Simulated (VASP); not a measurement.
# WS2 in VASP: further runs

One slab, WS2, is run at these levels: LDA, PBEsol; tasks: electron localisation function, relaxation of cell and atoms.

All numbers are computed with VASP 6.6.1; they aren't measurements. Logs are shortened: lines on timing, memory, paths and dates and some standing lists are left out, and cuts for length are marked.

### Step 1. The slab as given

The cell holds a slab with vacuum, 3 atoms: a = 3.184 Å, b = 3.184 Å, c = 16.951 Å, α = 90.00°, β = 90.00°, γ = 120.00°.

### Step 2. Electron localisation function, LDA

Input file INCAR:

```
PREC = Accurate ; ENCUT = 520
EDIFF = 1E-6 ; ISMEAR = 0
SIGMA = 0.02 ; LREAL = F
LASPH = T ; NELM = 80
ALGO = Fast ; ISIF = 2
LWAVE = F ; LCHARG = T
GGA = CA ; LELF = T
```

Input file KPOINTS:

```
regular mesh
0
Gamma
  10 10 2
```

Input file POSCAR:

```
WS2
1.0
    3.1835163552      0.0000000000      0.0000000000
   -1.5917581776      2.7570060369      0.0000000000
    0.0000000000      0.0000000000     16.9505778900
W S
1 2
Direct
    0.0000000000      0.0000000000      0.0000000000
    0.3333333333      0.6666666667      0.0920005100
    0.3333333333      0.6666666667      0.9079994900
```

Potentials or basis: VASP PAW LDA potentials, release 64 (W_sv, S).

Started as:

```sh
cat potpaw_LDA.64/W_sv/POTCAR potpaw_LDA.64/S/POTCAR > POTCAR
mpirun -np 1 vasp_std > vasp.out
```

OUTCAR:

```text
PREC = Accurate
   ENCUT = 520
   EDIFF = 1E-6
   ISMEAR = 0
   LREAL = F
   LASPH = T
   NELM = 80
   ISIF = 2
   GGA = CA

 ion  position               nearest neighbor table
   1  0.000  0.000  0.000-   2 2.41   3 2.41   2 2.41   3 2.41   2 2.41   3 2.41
   2  0.333  0.667  0.092-   1 2.41   1 2.41   1 2.41
   3  0.333  0.667  0.908-   1 2.41   1 2.41   1 2.41

  LATTYP: Found a hexagonal cell.
 ALAT       =     3.1835163552
 C/A-ratio  =     5.3244827413

  Lattice vectors:

 A1 = (   3.1835163552,   0.0000000000,   0.0000000000)
 A2 = (  -1.5917581776,   2.7570060369,   0.0000000000)
 A3 = (   0.0000000000,   0.0000000000,  16.9505778900)

Analysis of symmetry for initial positions (statically):
=====================================================================
 Subroutine PRICEL returns:
 Original cell was already a primitive cell.

 Routine SETGRP: Setting up the symmetry group for a
 hexagonal supercell.

 Subroutine GETGRP returns: Found 12 space group operations
 (whereof 12 operations were pure point group operations)
 out of a pool of 24 trial point group operations.

The static configuration has the point symmetry D_3h.

Analysis of symmetry for dynamics (positions and initial velocities):
=====================================================================
 Subroutine PRICEL returns:
 Original cell was already a primitive cell.

 Routine SETGRP: Setting up the symmetry group for a
 hexagonal supercell.

 Subroutine GETGRP returns: Found 12 space group operations
 (whereof 12 operations were pure point group operations)
 out of a pool of 24 trial point group operations.

The dynamic configuration has the point symmetry D_3h.

 Subroutine INISYM returns: Found 12 space group operations
 (whereof 12 operations are pure point group operations),
 and found     1 'primitive' translations

----------------------------------------------------------------------------------------

                                     Primitive cell

  volume of cell :     148.7748

  direct lattice vectors                    reciprocal lattice vectors
     3.183516355  0.000000000  0.000000000     0.314118066  0.181356150  0.000000000
    -1.591758178  2.757006037  0.000000000     0.000000000  0.362712300  0.000000000
     0.000000000  0.000000000 16.950577890     0.000000000  0.000000000  0.058995039

  length of vectors
     3.183516355  3.183516355 16.950577890     0.362712300  0.362712300  0.058995039

  position of ions in fractional coordinates (direct lattice)
     0.000000000  0.000000000  0.000000000
     0.333333333  0.666666667  0.092000510
     0.333333333  0.666666667  0.907999490

  ion indices of the primitive-cell ions
   primitive index   ion index
                 1           1
                 2           2
                 3           3

----------------------------------------------------------------------------------------

 KPOINTS: regular mesh

Automatic generation of k-mesh.
 Grid dimensions read from file:
 generate k-points for:   10   10    2

 Generating k-lattice:

  Cartesian coordinates                     Fractional coordinates (reciprocal lattice)
     0.031411807  0.018135615  0.000000000     0.100000000 -0.000000000  0.000000000
     0.000000000  0.036271230  0.000000000     0.000000000  0.100000000  0.000000000
     0.000000000  0.000000000  0.029497519     0.000000000  0.000000000  0.500000000

  Length of vectors
     0.036271230  0.036271230  0.029497519

  Shift w.r.t. Gamma in fractional coordinates (k-lattice)
     0.000000000  0.000000000  0.000000000

 Subroutine IBZKPT returns following result:
 ===========================================

 Found     28 irreducible k-points:

 Following reciprocal coordinates:
            Coordinates               Weight
  0.000000  0.000000  0.000000      1.000000
  0.100000  0.000000  0.000000      6.000000
  0.200000  0.000000  0.000000      6.000000
  0.300000  0.000000  0.000000      6.000000
  0.400000 -0.000000  0.000000      6.000000
  0.500000  0.000000  0.000000      3.000000
[... 16 lines left out ...]
  0.300000  0.100000  0.500000     12.000000
  0.400000  0.100000  0.500000     12.000000
 [... further k-points ...]
   k-points           NKPTS =     28   k-points in BZ     NKDIM =     28   number of bands    NBANDS=     17
   number of dos      NEDOS =    301   number of ions     NIONS =      3
   total plane-waves  NPLWV =  72576
   dimension x,y,z NGX =    24 NGY =   24 NGZ =  126
   dimension x,y,z NGXF=    48 NGYF=   48 NGZF=  252
   ions per type =               1   2
   NGX,Y,Z   is equivalent  to a cutoff of  12.53, 12.53, 12.36 a.u.
   NGXF,Y,Z  is equivalent  to a cutoff of  25.07, 25.07, 24.72 a.u.
 SYSTEM =  unknown system
   PREC   = accura    normal or accurate (medium, high low for compatibility)
   ISTART =      0    job   : 0-new  1-cont  2-samecut
   ICHARG =      2    charge: 1-file 2-atom 10-const
   ISPIN  =      1    spin polarized calculation?
   LNONCOLLINEAR =      F non collinear calculations
   LSORBIT =      F    spin-orbit coupling
   LASPH  =      T    aspherical Exc in radial PAW
   ENCUT  =  520.0 eV  38.22 Ry    6.18 a.u.   5.92  5.92 31.52*2*pi/ulx,y,z
   NELM   =     80;   NELMIN=  2; NELMDL= -5     # of ELM steps
   EDIFF  = 0.1E-05   stopping-criterion for ELM
   LREAL  =      F    real-space projection
   EDIFFG = 0.1E-04   stopping-criterion for IOM
   NSW    =      0    number of steps for IOM
   IBRION =     -1    ionic relax: 0-MD 1-quasi-New 2-CG
   NFREE  =      0    steps in history (QN), initial steepest desc. (CG)
   ISIF   =      2    stress and relaxation
   ISYM   =      2    0-nonsym 1-usesym 2-fastsym
   POTIM  = 0.5000    time-step for ionic-motion
   TEBEG  =    0.0;   TEEND  =   0.0 temperature during run
   PSTRESS=    0.0 pullay stress
   NELECT =      26.0000    total number of electrons
   NUPDOWN=      -1.0000    fix difference up-down
   EMIN   =  10.00;   EMAX   =-10.00  energy-range for DOS
   EFERMI =   0.00;   METHOD = LEGACY
   ISMEAR =     0;   SIGMA  =   0.02  broadening in eV -4-tet -1-fermi 0-gaus
   EFERMI_NEDOS =   21; number of points for ismear=-14 and -15
   IALGO  =     68    algorithm
   IMIX   =      4    mixing-type and parameters
     AMIX     =   0.40;   BMIX     =  1.00
     AMIX_MAG =   1.60;   BMIX_MAG =  1.00
  volume/ion in A,a.u.               =      49.59       334.66
  Fermi-wavevector in a.u.,A,eV,Ry     =   0.915285  1.729637 11.398226  0.837746
  Thomas-Fermi vector in A             =   2.040009
   LORBIT       =      0    0 simple, 1 ext, 2 COOP (PROOUT), +10 PAW based schemes
   GGA     = CA    functional components
   LHFCALC =     F    Hartree Fock is set to
   AEXX    =    0.0000 exact exchange contribution
   IVDW    =     0    specifies the selected vdW correction
   LEPSILON=     F    determine dielectric tensor
   LRPA    =     F    only Hartree local field effects (RPA)
 non-spin polarized calculation
 RMM-DIIS sequential band-by-band and
 Gauss-broadening in eV      SIGMA  =   0.02
  energy-cutoff  :      520.00
  volume of cell :      148.77
 maximum number of plane-waves:      4035
 NGX is ok and might be reduce to    24
   NGX = 11   NGY = 11   NGZ = 63

 number of electron      25.9999999 magnetization

 Free energy of the ion-electron system (eV)
  ---------------------------------------------------
  ext. energy  EPLUGINS =         0.00000000
  ---------------------------------------------------
  free energy    TOTEN  =       -26.11654926 eV

  energy without entropy =      -26.11654926  energy(sigma->0) =      -26.11654926

 E-fermi :  -1.1942     XC(G=0):  -4.6386

 val. band max:       -1.4527983952   @ k =   0.0000   0.0000   0.5000
 cond. band min:       0.5363407047   @ k =   0.3000   0.3000   0.0000
 fundamental gap:      1.9891390999
 Fermi energy:        -1.1941997072

 k-point     1 :       0.0000    0.0000    0.0000
  band No.  band energies     occupation
      1     -74.9871      2.00000
      2     -39.4950      2.00000
      3     -39.3359      2.00000
      4     -39.3359      2.00000
      5     -16.1090      2.00000
      6     -14.4281      2.00000
[... 9 lines left out ...]
     16       1.6520      0.00000
     17       1.6521      0.00000

 k-point     2 :       0.1000    0.0000    0.0000
  band No.  band energies     occupation
      1     -74.9855      2.00000
      2     -39.4890      2.00000
      3     -39.3691      2.00000
      4     -39.3436      2.00000
      5     -15.9436      2.00000
      6     -14.3694      2.00000
[... 9 lines left out ...]
     16       1.5036      0.00000
     17       1.7506      0.00000

 k-point     3 :       0.2000    0.0000    0.0000
  band No.  band energies     occupation
      1     -74.9811      2.00000
      2     -39.4734      2.00000
      3     -39.4552      2.00000
      4     -39.3637      2.00000
      5     -15.4841      2.00000
      6     -14.2074      2.00000
[... 9 lines left out ...]
     16       1.4485      0.00000
     17       2.3797      0.00000

 k-point     4 :       0.3000    0.0000    0.0000
  band No.  band energies     occupation
      1     -74.9758      2.00000
      2     -39.5598      2.00000
      3     -39.4540      2.00000
      4     -39.3885      2.00000
      5     -14.8442      2.00000
      6     -13.9867      2.00000
[... 9 lines left out ...]
     16       1.9943      0.00000
     17       2.9293      0.00000
[... 343 lines left out ...]
      1     -74.9777      2.00000
      2     -39.5158      2.00000
      3     -39.4607      2.00000
      4     -39.3882      2.00000
      5     -15.0773      2.00000
      6     -14.0642      2.00000
[... 9 lines left out ...]
     16       1.5197      0.00000
     17       2.9302      0.00000

 k-point    23 :       0.3000    0.1000    0.5000
  band No.  band energies     occupation
      1     -74.9728      2.00000
      2     -39.6037      2.00000
      3     -39.4431      2.00000
      4     -39.4166      2.00000
      5     -14.4395      2.00000
      6     -13.8457      2.00000
[... 9 lines left out ...]
     16       2.0923      0.00000
     17       3.2412      0.00000

 k-point    24 :       0.4000    0.1000    0.5000
  band No.  band energies     occupation
      1     -74.9698      2.00000
      2     -39.6573      2.00000
      3     -39.4342      2.00000
      4     -39.4323      2.00000
      5     -13.9793      2.00000
      6     -13.6950      2.00000
[... 9 lines left out ...]
     16       2.6325      0.00000
     17       3.0913      0.00000

 [... further k-points ...]

------------------------ aborting loop because EDIFF is reached ----------------------------------------

  FORCE on cell =-STRESS in cart. coord.  units (eV):
  Direction    XX          YY          ZZ          XY          YZ          ZX
  --------------------------------------------------------------------------------------
  -------------------------------------------------------------------------------------
  Total       -2.1420792     -2.1420792     -1.1452196      0.0000000      0.0000000      0.0000000
  in kB      -23.0683639    -23.0683639    -12.3330371      0.0000000      0.0000000      0.0000000
  external PRESSURE =     -19.4899216 kB  Pullay stress =       0.0000000 kB

 VOLUME and BASIS-vectors are now :
 -----------------------------------------------------------------------------
  energy-cutoff  :      520.00
  volume of cell :      148.77
      direct lattice vectors                 reciprocal lattice vectors
     3.183516355  0.000000000  0.000000000     0.314118066  0.181356150  0.000000000
    -1.591758178  2.757006037  0.000000000     0.000000000  0.362712300  0.000000000
     0.000000000  0.000000000 16.950577890     0.000000000  0.000000000  0.058995039

 POSITION                                       TOTAL-FORCE (eV/Angst)
 -----------------------------------------------------------------------------------
      0.00000      0.00000      0.00000        -0.000000      0.000000      0.000000
     -0.00000      1.83800      1.55946        -0.000000      0.000000     -0.357891
     -0.00000      1.83800     15.39112         0.000000      0.000000      0.357891
 -----------------------------------------------------------------------------------
    total drift:                                0.000000     -0.000000     -0.000000

  FREE ENERGIE OF THE ION-ELECTRON SYSTEM (eV)
  ---------------------------------------------------
  free  energy   TOTEN  =       -26.1165492595 eV

  energy  without entropy=      -26.1165492595  energy(sigma->0) =      -26.11654926
```

Wall time 76 s (1 thread of Intel Xeon Platinum 8488C (Sapphire Rapids), shared host); peak memory 0.24 GiB.

What came out:

| Quantity | Value |
| --- | --- |
| Free energy | -26.1165 eV |
| Largest force | 0.358 eV/Å |
| Band gap on the k mesh | 1.99 eV, indirect (least direct gap 2.15 eV) |

Forces in eV/Å, atoms in the order of the input:
```
W    0.000  0.000  0.000
S    0.000  0.000 -0.358
S    0.000  0.000  0.358
```

Caveat: spin-orbit coupling is left out, which moves the levels of the heavy elements. As with any semilocal functional, this LDA gap is likely too small.

### Step 3. Relaxation of cell and atoms, PBEsol

Input file INCAR:

```
  ALGO = Fast
  EDIFF = 1E-6
  EDIFFG = -0.01
  ENCUT = 600
  GGA = PS
  IBRION = 2
  ISIF = 3
  ISMEAR = 0
  LASPH = True
  LCHARG = False
  LREAL = False
  LWAVE = False
  NELM = 80
  NSW = 60
  PREC = Accurate
  SIGMA = 0.02
```

Input file KPOINTS:

```
k-points
0
Gamma
  8 8 2
```

POSCAR is that of step 2.

Potentials or basis: VASP PAW PBE potentials, release 64 (W_sv, S).

Started as:

```sh
cat potpaw_PBE.64/W_sv/POTCAR potpaw_PBE.64/S/POTCAR > POTCAR
mpirun -np 1 vasp_std > vasp.out
```

OUTCAR:

```text
EDIFF = 1E-6
   EDIFFG = -0.01
   ENCUT = 600
   GGA = PS
   IBRION = 2
   ISIF = 3
   ISMEAR = 0
   LASPH = True
   LREAL = False
   NELM = 80
   NSW = 60
   PREC = Accurate

 ion  position               nearest neighbor table
   1  0.000  0.000  0.000-   2 2.41   3 2.41   2 2.41   3 2.41   2 2.41   3 2.41
   2  0.333  0.667  0.092-   1 2.41   1 2.41   1 2.41
   3  0.333  0.667  0.908-   1 2.41   1 2.41   1 2.41

  LATTYP: Found a hexagonal cell.
 ALAT       =     3.1835163552
 C/A-ratio  =     5.3244827413

  Lattice vectors:

 A1 = (   3.1835163552,   0.0000000000,   0.0000000000)
 A2 = (  -1.5917581776,   2.7570060369,   0.0000000000)
 A3 = (   0.0000000000,   0.0000000000,  16.9505778900)

Analysis of symmetry for initial positions (statically):
=====================================================================
 Subroutine PRICEL returns:
 Original cell was already a primitive cell.

 Routine SETGRP: Setting up the symmetry group for a
 hexagonal supercell.

 Subroutine GETGRP returns: Found 12 space group operations
 (whereof 12 operations were pure point group operations)
 out of a pool of 24 trial point group operations.

[... 153 lines left out ...]

 number of electron      25.9999999 magnetization

 Free energy of the ion-electron system (eV)
  ---------------------------------------------------
  ext. energy  EPLUGINS =         0.00000000
  ---------------------------------------------------
  free energy    TOTEN  =       -25.23613067 eV

  energy without entropy =      -25.23613067  energy(sigma->0) =      -25.23613067

------------------------ aborting loop because EDIFF is reached ----------------------------------------

  FORCE on cell =-STRESS in cart. coord.  units (eV):
  Direction    XX          YY          ZZ          XY          YZ          ZX
  --------------------------------------------------------------------------------------
  -------------------------------------------------------------------------------------
  Total       -1.2578583     -1.2578583     -0.3361369      0.0000000      0.0000000      0.0000000
  in kB      -13.5460601    -13.5460601     -3.6199070      0.0000000      0.0000000      0.0000000
  external PRESSURE =     -10.2373424 kB  Pullay stress =       0.0000000 kB
[... 135 lines left out ...]
--------------------------------------- Ionic step        5  -------------------------------------------

 number of electron      26.0000002 magnetization

 Free energy of the ion-electron system (eV)
  ---------------------------------------------------
  ext. energy  EPLUGINS =         0.00000000
  ---------------------------------------------------
  free energy    TOTEN  =       -25.24999794 eV

  energy without entropy =      -25.24999794  energy(sigma->0) =      -25.24999794

 E-fermi :  -1.2025     XC(G=0):  -4.5438

 val. band max:       -1.2949430457   @ k =   0.0000   0.0000   0.5000
 cond. band min:       1.0054472216   @ k =   0.2500   0.1250   0.0000
 fundamental gap:      2.3003902673
 Fermi energy:        -1.2025388135

 k-point     1 :       0.0000    0.0000    0.0000
  band No.  band energies     occupation
      1     -75.0704      2.00000
      2     -39.3472      2.00000
      3     -39.1540      2.00000
      4     -39.1540      2.00000
      5     -16.0457      2.00000
      6     -14.3558      2.00000
[... 419 lines left out ...]
  FREE ENERGIE OF THE ION-ELECTRON SYSTEM (eV)
  ---------------------------------------------------
  free  energy   TOTEN  =       -25.2499979361 eV

  energy  without entropy=      -25.2499979361  energy(sigma->0) =      -25.24999794

 reached required accuracy - stopping structural energy minimisation
```

Wall time 7.2 min (1 thread of Intel Xeon Platinum 8259CL at 2.50GHz (Skylake/Cascade Lake), shared host); peak memory 0.36 GiB.

What came out:

- Free energy: -25.2500 eV
- Relaxed volume: 48.61 Å³/atom
- Relaxed cell: a = 3.147 Å, b = 3.147 Å, c = 17.003 Å, α = 90.00°, β = 90.00°, γ = 120.00°
- Space group after relaxing (to 0.05 Å): P-6m2 (No. 187)
- Energy gained by relaxing: 4.6 meV/atom
- Ionic steps: 5
- Band gap on the k mesh: 2.30 eV, indirect (least direct gap 2.40 eV)

Step by step:
| step | energy change (eV) | largest force (eV/Å) | pressure (GPa) | volume (Å³) |
| --- | --- | --- | --- | --- |
| 1 | 0.0000 | 0.1042 | -1.02 | 148.77 |
| 2 | 0.0151 | 0.6787 | 2.05 | 142.04 |
| 3 | -0.0109 | 0.1912 | 0.11 | 146.08 |
| 4 | -0.0133 | 0.0820 | -0.06 | 145.71 |
| 5 | -0.0139 | 0.0003 | -0.01 | 145.83 |

Final structure:
```
CELL_PARAMETERS angstrom
3.14696 0.00000 0.00000
-1.57348 2.72535 0.00000
0.00000 0.00000 17.00274
ATOMIC_POSITIONS crystal
W 0.00000 0.00000 0.00000
S 0.33333 0.66667 0.09219
S 0.33333 0.66667 0.90781
```

Levels at points of the mesh, in eV from the valence-band top:
```csv
k point,band 9,band 10,band 11,band 12,band 13,band 14,band 15,band 16,band 17
"(0.00, 0.00, 0.00)",-2.71,-2.06,-1.43,-1.43,0.00,3.12,3.12,3.29,3.29
"(0.50, 0.00, 0.00)",-4.38,-3.30,-2.06,-1.05,-0.83,3.14,3.56,4.22,4.99
"(0.00, 0.00, 0.50)",-2.71,-2.06,-1.44,-1.44,0.00,3.12,3.12,3.29,3.29
"(0.50, 0.00, 0.50)",-4.38,-3.30,-2.06,-1.05,-0.83,3.14,3.56,4.22,5.04
```

Caveat: the PAW data sets were made with another functional, which shifts forces and pressure a little; spin-orbit coupling is left out, which moves the levels of the heavy elements.

### Step 4. For comparison

An earlier run on the cell as given: functional PBEsol; potentials or basis VASP PAW PBE potentials, release 64 (W_sv, S); cutoff 520 eV; k mesh 10 × 10 × 2; occupations fermi-dirac, width 0.05 eV; no spin polarisation.

* Largest force: 0.104 eV/Å
* Band gap on the k mesh: 1.99 eV, indirect (least direct gap 2.15 eV)

### Step 5. Overview

```csv
task,level,potentials or basis,cell,k mesh,cutoff (eV),smearing,ladder,gap on the mesh (eV),largest force (eV/Å)
electron localisation function,LDA,"VASP PAW LDA potentials, release 64 (W_sv, S)",as given,10 × 10 × 2,520,gaussian 0.02 eV,-,1.99,0.36
relaxation of cell and atoms,PBEsol,"VASP PAW PBE potentials, release 64 (W_sv, S)",relaxed,8 × 8 × 2,600,gaussian 0.02 eV,gaps,2.30,-
single point,PBEsol,"VASP PAW PBE potentials, release 64 (W_sv, S)",as given,10 × 10 × 2,520,fermi-dirac 0.05 eV,free,1.99,0.10
```

Alike in all rows: no spin polarisation.

Caveats: spin-orbit coupling is left out, which moves the levels of the heavy elements; the PAW data sets were made with another functional, which shifts forces and pressure a little (some runs).

Absolute energies hang on the potentials; compare differences alone.
